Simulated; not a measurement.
## ZrH: a bulk modulus from differences

It was relaxed at this level from a cell as deposited in COD.

Theory: DFT PBE, scalar-relativistic, plane waves, PAW. Cutoff 420 eV, Γ-centred 14×14×10 mesh (4-atom cell), Gaussian smearing of 0.10 eV, no spin polarisation.

Space group P4_2/mmc (No. 131). a = 3.232 Å, b = 3.232 Å, c = 5.018 Å, α = 90.00°, β = 90.00°, γ = 90.00°
```
atom  site  symmetry       x       y       z
  Zr    2c      mmm.  0.0000  0.5000  0.0000
   H    2e      -4m2  0.0000  0.0000  0.7500
```

The cell was set to several volumes, with shape and atoms relaxed at each where symmetry leaves them free. Pressure is positive in compression, and energies count from the lowest row. No row has a gap on its mesh.

```tsv
row	V (Å³/atom)	P (GPa)	ΔE (meV/atom)
1	11.532	18.52	82.5
2	11.925	12.88	44.1
3	12.318	?	?
4	12.712	3.71	4.4
5	13.105	0.02	0.0
6	13.498	-3.19	4.0
7	13.891	-5.97	15.4
8	14.415	-9.11	40.3
```

Question: Find B = −V·ΔP/ΔV from rows 4 and 6 and from rows 1 and 2, and from the two its slope B′ and its value B0 at zero pressure.

Answer: Rows 4 and 6 give −(12.712 + 13.498)/2 × (-3.19 − (3.71))/(13.498 − 12.712) = 115.0 GPa at a mean pressure of 0.26 GPa. Rows 1 and 2 give −(11.532 + 11.925)/2 × (12.88 − (18.52))/(11.925 − 11.532) = 168.3 GPa at a mean pressure of 15.70 GPa. So B′ = (168.3 − 115.0)/(15.70 − (0.26)) = 3.45 and B0 = 115.0 − 3.45 × (0.26) = 114.1 GPa. A third-order Birch–Murnaghan fit to all the energies gives B0 = 114.7 GPa and B′ = 3.7.

Question: Estimate the pressure and energy of row 3.

Answer: From row 5, V0 = 13.105 × (1 + (0.02)/114.1) = 13.107 Å³/atom. Murnaghan's form P = (B0/B′)·[(V0/V)^B′ − 1] gives (114.1/3.45) × [(13.107/12.318)^3.45 − 1] = 7.90 GPa; the computed pressure is 7.97 GPa, so the estimate is off by -0.07 GPa. The work of compression from row 4, with the mean of the two pressures, gives ΔE = 4.4 + (7.90 + 3.71)/2 × (12.712 − 12.318)/160.2 × 1000 = 18.7 meV/atom (1 eV/Å³ = 160.2 GPa); the computed value is 18.6 meV/atom.

All volumes keep the k mesh of the relaxed cell. Symmetry constrained the relaxation, so the result can be a saddle point.

Wall-clock times with 4 atoms in the input, where recorded: PBE fixed-volume relaxation (7 runs), 35 to 44 s each; PBE cell relaxation, 49 s. They ran on one thread of Arm Neoverse V1. Launch command: `dft run input.yaml --threads 1 --pin off --max-ram 2560MiB --backend cpu --events-out ev --progress --plain --runs-dir out`. Each time covers all that its run computed. The hosts were shared, so the times are rough. The program was a development build.
